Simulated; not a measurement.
# LaHg: how the settings move a single-point run

How sensitive is a single-point run of LaHg to its settings? A reference run comes first, then one run with altered input.

Computed with an electronic-structure code (reference: DFT, PBE, all-electron LAPW, scalar-relativistic, unless a step's input says otherwise).

## Step 1: The structure to begin with

Symmetry: Pm-3m, No. 221, cubic system. Conventional cell: a = 3.837 Å, b = 3.837 Å, c = 3.837 Å, α = 90.00°, β = 90.00°, γ = 90.00°. La (site symmetry m-3m) has 8 Hg at 3.32 Å in its first shell of neighbours. Hg (site symmetry m-3m) is surrounded by 8 La at 3.32 Å.

Structure file:

```cif
data_structure
_symmetry_space_group_name_H-M 'P 1'
_symmetry_Int_Tables_number 1
_cell_length_a 3.8370
_cell_length_b 3.8370
_cell_length_c 3.8370
_cell_angle_alpha 90.000
_cell_angle_beta 90.000
_cell_angle_gamma 90.000
_cell_volume 56.49
loop_
_atom_site_label
_atom_site_type_symbol
_atom_site_fract_x
_atom_site_fract_y
_atom_site_fract_z
_atom_site_occupancy
La1 La 0.50000 0.50000 0.50000 1
Hg1 Hg 0.00000 0.00000 0.00000 1
```

## Step 2: The reference run

Input file input.yaml:

```yaml
crystal:
  lattice:
    - [3.837, 0.0, 0.0]
    - [0.0, 3.837, 0.0]
    - [0.0, 0.0, 3.837]
  atoms:
    - { symbol: La, position: [0.5, 0.5, 0.5] }
    - { symbol: Hg, position: [0.0, 0.0, 0.0] }
kpoints:
  mp_grid: { grid: [11, 11, 11] }
scf:
  occupations: { method: gaussian, width: 0.2 }
hamiltonian:
  xc: pbe
  pseudopotentials: { kind: all_electron, lapw: { basis_error: 0.001 } }
output:
  forces: true
  stress: true
  eigenvalues: true
```

Started as:

```bash
> dft run input.yaml --threads 1 --pin off --max-ram 2048MiB --backend cpu --events-out ev --progress --plain --runs-dir out
```

## Step 3: Variant: mixing.algorithm msr1, mixing.beta 0.9, mixing.ndim 16

Changes to input.yaml since step 2:

```diff
@@ -12,2 +12,3 @@
   occupations: { method: gaussian, width: 0.2 }
+  mixing: { algorithm: msr1, beta: 0.9, ndim: 16 }
 hamiltonian:
```

What does the calculation give? Wanted: for each run, ending; energy change; pressure; gap; force.

The runs gave:

| run | ending | energy change | pressure (GPa) | gap (eV) | force (eV/Å) | cycles | time |
| --- | --- | --- | --- | --- | --- | --- | --- |
| reference | converged | 0 | 3.5 | 0.00 | 0.00 | 11 | 23 s |
| 1: mixing.algorithm msr1, mixing.beta 0.9, mixing.ndim 16 | converged | 0.0 meV/atom | 3.5 | 0.00 | 0.00 | 11 | 24 s |

Residual by cycle in the longest SCF loop of each run; runs are numbered as in the table. The quantity is the density residual dr2, in eV.

```
cycle  reference    run 1
    1      0.267    0.267
    2      0.015    0.284
    3     0.0051   0.0317
    4      0.002  0.00155
    5     5.8e-4   5.9e-4
    6     7.9e-5   6.7e-5
    7     2.7e-5   9.4e-6
    8     5.7e-6   7.8e-6
    9     6.5e-8   8.3e-7
   10     1.2e-7   2.3e-8
   11     2.7e-8   6.5e-9
```

What this shows: Energy and cycle count are those of the reference, so the change (mixing) left the result and the number of cycles as they were.

Cost: of two timed runs behind this (inputs of 2 atoms), the shorter needed 23 s of wall time and the longer 24 s, on one thread of Arm Neoverse V1. The hosts were shared, and the program was a development build.
